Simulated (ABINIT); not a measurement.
NbRu:

```
CELL_PARAMETERS angstrom
2.32893 -1.63712 0.00000
2.32893 1.63712 0.00000
-0.01449 0.00000 4.23709
ATOMIC_POSITIONS crystal
Ru 0.50000 0.50000 0.50000
Nb 0.00000 0.00000 0.00000
```

The cell comes from a database or a generator and needn't be the stable form of this composition.

| Property | Result |
| --- | --- |
| Program | ABINIT 10.8.3 (patched build) |
| Task | relaxation of cell and atoms |
| Functional | r2SCAN |
| Potentials or basis | JTH PAW PBE v2.0 |
| Cutoff | 517 eV |
| k mesh | 7 × 7 × 4 |
| Occupations | fermi-dirac, width 0.05 eV |
| Spin | no spin polarisation |

At the start: pressure -5.4 GPa; volume 16.15 Å³/atom.

Q: How do energy, volume and symmetry change on relaxing?

A: Over 14 steps the energy falls by 8.8 meV/atom and the volume is 15.72 Å³/atom (-2.7 %); space group Cmmm (No. 65, to 0.05 Å).

Step by step:
```csv
step,energy change (eV),largest force (eV/Å),pressure (GPa),volume (Å³)
1,0.0000,0.0000,-5.42,32.31
2,-0.0127,0.0000,-1.77,31.78
3,-0.0152,0.0000,0.26,31.49
4,-0.0157,0.0000,0.38,31.47
5,-0.0163,0.0000,0.13,31.48
6,-0.0163,0.0000,0.01,31.49
7,-0.0164,0.0000,-0.15,31.51
8,-0.0166,0.0000,-0.55,31.54
9,-0.0167,0.0000,-0.98,31.56
10,-0.0170,0.0000,-0.69,31.54
11,-0.0176,0.0000,-0.10,31.46
12,-0.0177,0.0000,0.05,31.44
13,-0.0177,0.0000,0.03,31.44
14,-0.0177,0.0000,0.00,31.44
```

Final structure:
```
Ru Nb
1.0
     2.28576   -1.60744    0.00367
     2.28576    1.60744    0.00367
    -0.00755    0.00000    4.27895
Ru Nb
1 1
Direct
  0.50000 0.50000 0.50000
  0.00000 0.00000 0.00000
```

Caveat: the k mesh is coarse (spacing up to 0.37 Å⁻¹), so the values aren't converged; the PAW data sets were made with another functional, which shifts forces and pressure a little.

Timing: the r2SCAN cell relaxation behind this (2 atoms in its input) took 5.7 min (wall time) on 4 MPI ranks of Arm Neoverse V2. Command: `mpirun --bind-to none -np 4 abinit run.abi > log 2>&1`. The host was shared, so the time is rough.
